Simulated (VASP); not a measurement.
## YN: single point with PBE

YN:

```xyz
4
Lattice="0.0000 -2.6480 -2.6480 0.0000 2.6480 -2.6480 5.2960 0.0000 0.0000" Properties=species:S:1:pos:R:3 pbc="T T T"
Y     2.7072   -0.1971   -2.6815
Y     5.2368   -2.4509   -2.6145
N     1.2970    1.0210   -1.4229
N     3.9990   -1.0210   -1.2251
```

The cell comes from a database or a generator and needn't be the stable form of this composition.

The cell isn't the ideal one: a zone-boundary wave of random shape, sigma 0.15 Å.

```
Program             : VASP 6.6.1
Task                : single point
Functional          : PBE
Potentials or basis : VASP PAW PBE potentials, release 64 (Y_sv, N)
Cutoff              : 520 eV
k mesh              : 7 × 7 × 5
Occupations         : fermi-dirac, width 0.05 eV
Spin                : no spin polarisation
```

```json
{
 "Pressure": "0.8 GPa",
 "Largest force": "2.445 eV/Å",
 "Band gap on the k mesh": "1.57 eV, indirect (least direct gap 1.68 eV)"
}
```

Forces on the atoms (eV/Å):
```
Y   -1.395  1.849 -0.784
Y    1.170 -1.391  0.830
N    0.551  1.351 -0.161
N   -0.327 -1.809  0.115
```

Stress tensor (GPa, compression positive):
```
 4.77  0.05  1.59
 0.05 -2.73 -2.81
 1.59 -2.81  0.47
```

Levels at points of the mesh, in eV from the valence-band top:
| k point | band 12 | band 13 | band 14 | band 15 | band 16 | band 17 | band 18 | band 19 | band 20 | band 21 |
| --- | --- | --- | --- | --- | --- | --- | --- | --- | --- | --- |
| (0.00, 0.00, 0.00) | -1.82 | -1.57 | -1.50 | -0.29 | -0.11 | 1.57 | 2.28 | 4.66 | 5.03 | 5.66 |

Wall time 90 s on 1 thread of Intel(R) Xeon(R) 6975P-C (Granite Rapids) (shared host), peak memory 0.33 GiB.

Caveat: an odd mesh through Γ misses points on the zone boundary, where band edges often lie; forces of over 1 eV/Å show positions far from the minimum, so gaps and moduli don't describe the material at rest.
